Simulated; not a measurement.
# Run record: ThMn2Si2

The cell (5 atoms) is ThMn2Si2 as an experimental structure (space group I4/mmm). Source: COD entry 1537717; it may be a high-temperature, high-pressure or metastable form.

All numbers below come from DFT, PBE, PAW, plane waves, scalar-relativistic.

Input:

```yaml
crystal:
  lattice:
    - [-1.999, 1.999, 5.2225]
    - [1.999, -1.999, 5.2225]
    - [1.999, 1.999, -5.2225]
  atoms:
    - { symbol: Si, position: [0.3786, 0.3786, 0.0] }
    - { symbol: Si, position: [0.6214, 0.6214, 0.0] }
    - { symbol: Th, position: [0.0, 0.0, 0.0] }
    - { symbol: Mn, position: [0.75, 0.25, 0.5], spin: 4.5 }
    - { symbol: Mn, position: [0.25, 0.75, 0.5], spin: 4.5 }
magnetization:
  spin_polarized: true
hamiltonian:
  xc: pbe
  pseudopotentials: { kind: paw }
basis:
  ecutwfc: 420
kpoints:
  mp_grid: { grid: [6, 6, 8] }
scf:
  occupations: { method: fermi_dirac, width: 0.05 }
output:
  forces: true
  stress: true
```

Command:
```sh
dft run input.yaml --threads 2 --pin off --max-ram 5120MiB --backend cpu --events-out ev --progress --plain --runs-dir out
```

Program output, abridged:

```
Warning: crystal.symmetry: narrowed to the stabiliser of the k-point mesh — unitary ops 16 → 4; excluded 12 operations that carry a point of the 6×6×8 mesh (shift [0, 0, 0]) off the mesh (the run samples exactly the mesh kpoints.mp_grid names, as under crystal.symmetry.detect: false, and its converged state has the mesh's symmetry, not the crystal's; [...]
basis.fft_grid_basis auto: the FFT boxes are laid along the combinations [[1, 0, 1], [0, 1, 1], [0, 0, 1]] of the cell's own vectors, 3.998, 3.998 and 5.939 Å long. The dense box has 27×27×40 points. Along the cell's own vectors, as sized, it would have 40×40×40, 2.19 times as many. [...]
Pseudopotentials: kind: paw
Pseudopotential: Si, paw, valence charge 4, recommended cutoff 420 eV (normal), Si.paw
Pseudopotential: Th, paw, valence charge 12, recommended cutoff 420 eV (normal), Th.paw
Pseudopotential: Mn, paw, valence charge 15, recommended cutoff 420 eV (normal), Mn.paw
Functional definition: PBE
Crystal: 5 atoms, lattice volume = 83.476 Å³
Basis set: ecut = 420 eV, 1613 PW (Γ), FFT grids on a1+a3, a2+a3, a3, exchange–correlation on 54×54×80 points (8 copies of the dense FFT grid, shifted against one another)
Bands: 36, of which v1, the nominal top of the filled ones, is band 25 counted from 1 (24 counted from 0)
Symmetry: 4 space group operations
k-points: 89 of 288
Non-local potential: Si, projectors of the file, l = 0: 2, l = 1: 2, l = 2: 2
Non-local potential: Th, projectors of the file, l = 0: 3, l = 1: 2, l = 2: 2, l = 3: 3
Non-local potential: Mn, projectors of the file, l = 0: 3, l = 1: 2, l = 2: 3, l = 3: 1
Initial density: superposition of atomic densities (chi_scale 0.1, normalization cell)
Starting moments: Σ|m| = 9 μB on 2 of 5 sites
Initial wavefunctions: pseudopotential atomic-orbital guess
Functional: x = pbe(κ = 0.804, μ = 0.2195149727645171), c = pbe(β = 0.06672455060314922)
SCF iter   1: F=—  HF=-22307.812419 eV  |F-HF|=—  |Δ(HF+E_count)|=         —  Δρ=1.45e-1 (↑1.45e-1 ↓9.81e-2)  dr2=3.09e0  dr2_m=1.10e1  M=3.964 μB ∫|m|=4.718 μB  β_m=0.30  ethr=3.10e-3  ⟨swp⟩=5.8  Hψ=25303  notcnv=0
Mixer restart at iter 1: flushing history
preconditioner: auto → Kerker (q_TF=auto, 2.505 Å⁻¹)  [metal: Δε(μ)=0.009 eV  Ē_g=8.254 eV  σ=0.050 eV  W_gap=0.05  n_scr=24 (ndim 8)  ℏωp=23.0 eV  f_vac=0.000  D(μ)=2.40/eV (n_scr^D=14)]
spin=Collinear: Kerker preconditioning applied to the charge; magnetization (m = ρ↑ − ρ↓) channel mixes plain (no charge-response kernel on spin).
SCF iter   2: F=—  HF=-22305.595142 eV  |F-HF|=—  |Δ(HF+E_count)|=    2.22e0  Δρ=8.22e-2 (↑8.06e-2 ↓8.22e-2)  dr2=1.34e0  dr2_m=4.94e0  M=4.026 μB ∫|m|=4.784 μB  β_m=0.55  ethr=3.10e-3  ⟨swp⟩=2.6  Hψ=11216  notcnv=0  defer=533
SCF iter   3: F=—  HF=-22306.434080 eV  |F-HF|=—  |Δ(HF+E_count)|=   8.39e-1  Δρ=4.14e-2 (↑4.14e-2 ↓2.16e-2)  dr2=6.99e-1  dr2_m=6.84e-1  M=3.758 μB ∫|m|=4.410 μB  β_m=0.59  ethr=2.68e-3  ⟨swp⟩=4.4  Hψ=13340  notcnv=0  defer=533
SCF iter   4: F=—  HF=-22306.073126 eV  |F-HF|=—  |Δ(HF+E_count)|=   3.61e-1  Δρ=6.75e-3 (↑5.65e-3 ↓6.75e-3)  dr2=3.94e-1  dr2_m=2.20e-3  M=3.717 μB ∫|m|=4.295 μB  β_m=0.72  ethr=1.40e-3  ⟨swp⟩=3.7  Hψ=12869  notcnv=0  defer=554
SCF iter   5: F=—  HF=-22305.944647 eV  |F-HF|=—  |Δ(HF+E_count)|=   1.28e-1  Δρ=1.08e-2 (↑3.87e-3 ↓1.08e-2)  dr2=1.70e-1  dr2_m=1.08e-2  M=3.756 μB ∫|m|=4.257 μB  β_m=0.86  ethr=7.88e-4  ⟨swp⟩=3.7  Hψ=11382  notcnv=0  defer=494
SCF iter   6: F=—  HF=-22306.009570 eV  |F-HF|=—  |Δ(HF+E_count)|=         —  Δρ=5.57e-3 (↑2.27e-3 ↓5.57e-3)  dr2=5.46e-2  dr2_m=2.39e-3  M=3.794 μB ∫|m|=4.314 μB  β_m=0.86  ethr=3.40e-4  ⟨swp⟩=2.5  Hψ=9261  notcnv=0  defer=455
Mixer restart at iter 6: flushing history
SCF iter   7: F=—  HF=-22306.032073 eV  |F-HF|=—  |Δ(HF+E_count)|=   2.25e-2  Δρ=7.62e-3 (↑7.62e-3 ↓2.49e-3)  dr2=5.46e-2  dr2_m=5.65e-3  M=3.837 μB ∫|m|=4.373 μB  β_m=0.65  ethr=1.09e-4  ⟨swp⟩=3.0  Hψ=12891  notcnv=0  defer=455
SCF iter   8: F=—  HF=-22306.020575 eV  |F-HF|=—  |Δ(HF+E_count)|=   1.15e-2  Δρ=1.86e-3 (↑1.86e-3 ↓6.00e-4)  dr2=2.47e-3  dr2_m=7.35e-4  M=3.823 μB ∫|m|=4.360 μB  β_m=0.83  ethr=1.09e-4  ⟨swp⟩=2.1  Hψ=10276  notcnv=0  defer=452
SCF iter   9: F=—  HF=-22306.019893 eV  |F-HF|=—  |Δ(HF+E_count)|=   6.82e-4  Δρ=9.01e-4 (↑9.01e-4 ↓4.47e-4)  dr2=1.11e-3  dr2_m=4.12e-5  M=3.818 μB ∫|m|=4.361 μB  β_m=0.91  ethr=4.95e-6  ⟨swp⟩=2.0  Hψ=9832  notcnv=0  defer=454
SCF iter  10: F=—  HF=-22306.019964 eV  |F-HF|=—  |Δ(HF+E_count)|=   7.07e-5  Δρ=2.25e-4 (↑2.25e-4 ↓1.06e-4)  dr2=7.60e-5  dr2_m=2.75e-6  M=3.815 μB ∫|m|=4.358 μB  β_m=0.90  ethr=2.22e-6  ⟨swp⟩=2.0  Hψ=8413  notcnv=0  defer=457
SCF iter  11: F=—  HF=-22306.019970 eV  |F-HF|=—  |Δ(HF+E_count)|=   5.87e-6  Δρ=2.41e-5 (↑2.41e-5 ↓2.06e-5)  dr2=2.48e-6  dr2_m=6.93e-9  M=3.814 μB ∫|m|=4.358 μB  β_m=0.95  ethr=1.52e-7  ⟨swp⟩=2.1  Hψ=8389  notcnv=0  defer=457
SCF iter  12: F=—  HF=-22306.019971 eV  |F-HF|=—  |Δ(HF+E_count)|=   9.43e-7  Δρ=1.18e-5 (↑1.16e-5 ↓1.18e-5)  dr2=6.71e-7  dr2_m=8.47e-10  M=3.814 μB ∫|m|=4.358 μB  β_m=0.97  ethr=4.97e-9  ⟨swp⟩=2.1  Hψ=7973  notcnv=0  defer=457
SCF iter  13: F=—  HF=-22306.019971 eV  |F-HF|=—  |Δ(HF+E_count)|=   1.40e-7  Δρ=4.60e-6 (↑4.60e-6 ↓2.98e-6)  dr2=5.75e-8  dr2_m=5.64e-10  M=3.814 μB ∫|m|=4.358 μB  β_m=0.99  ethr=1.34e-9  ⟨swp⟩=2.0  Hψ=7922  notcnv=0  defer=457
SCF iter  14: F=-22306.019971 eV  HF=-22306.019971 eV  |F-HF|=7.35e-9  |Δ(HF+E_count)|=   5.93e-9  Δρ=1.30e-6 (↑1.08e-6 ↓1.30e-6)  dr2=7.74e-9  dr2_m=2.22e-11  M=3.814 μB ∫|m|=4.358 μB  ethr=1.15e-10  ⟨swp⟩=8.7  Hψ=25319  notcnv=0
SCF 1 converged in 14 iterations: F = -22306.019971 eV  dr2 = 7.74e-9
  greatest PAW one-centre occupation: 1.000 electrons in one spin orbital (limit 2), on the Mn atom at site 4 (counted from 0), in its partial waves of l = 1
SCF converged after 14 iterations
Magnetization: 3.8139 μB (26.9070 up, 23.0930 down)
Absolute magnetization: 4.3658 μB (∫|ρ↑−ρ↓|, with the PAW one-centre terms)
Spin contamination: 0.1877 ħ² per cell (⟨S²⟩ above its minimum at these occupations)
Per-site moments (μB) at R_I (Å): [(-0.0612, 0.9934), (-0.0612, 0.9934), (-0.0189, 1.2780), (1.8859, 0.9934), (1.8859, 0.9934)]
Free energy (F): -22306.019971 eV
Harris-Foulkes:  -22306.019971 eV  (|F-HF|=7.35e-9)
Internal energy: -22306.000180 eV  (E = F + TS)
E sigma→0 (E₀):  -22306.010076 eV
Entropy (-TS):   -0.019791 eV (-3.958 meV/atom)
Fermi energy:    14.585615 eV
--- Per-component energies (eV) ---
  E_band       = -419.755692
  E_kinetic    = 923.285327
  E_local      = -5317.561522  (includes V_loc(G=0)·N_el)
  E_nonlocal   = 690.328389
  E_hartree    = 2249.834692
  E_xc         = -731.131418
  E_vxc        = -568.081511  (∫ρ·V_xc dr)
  E_paw        = -15673.041065  (= ΣΔE_a)
  E_vpaw       = -647.388204  (= ΣTr[D̂ρ^β])
  E_aug_tail   = -0.000006  (compensation charges beyond the density's cutoff)
  E_ewald      = -4447.714576
  E_smearing   = -0.019791  (= −TS)
  E_closure    = 0.000000  (closes the sum)
  Σ components = -22306.019971   (vs F -22306.019971, Δ=0.00e0)
--- Forces (eV/Å), atoms counted from 1 ---
  atom   1  Si     0.00055268     0.00055268    -0.24509512
  atom   2  Si    -0.00055268    -0.00055268     0.24509512
  atom   3  Th     0.00000000     0.00000000     0.00000000
  atom   4  Mn    -0.00037609     0.00037609     0.00000000
  atom   5  Mn     0.00037609    -0.00037609     0.00000000
  max |Σ_I F_I| component: 2.78e-17 eV/Å
--- Stress (GPa, compression-positive) ---
       -1.519986       0.033538      -0.003213
        0.033538      -1.519986      -0.003213
       -0.003213      -0.003213      -0.907799
  P = ⅓ Tr σ = -1.3159 GPa (-13.159 kbar)
```

Among 12 converged runs of this cell from various starts and settings, this end is the lowest found.

The mesh has less symmetry than the lattice, which lowers the symmetry of the run.

The run took 31 s on 2 threads of Intel(R) Xeon(R) Platinum 8259CL CPU @ 2.50GHz (Skylake/Cascade Lake) (shared host), peak memory 0.75 GiB.
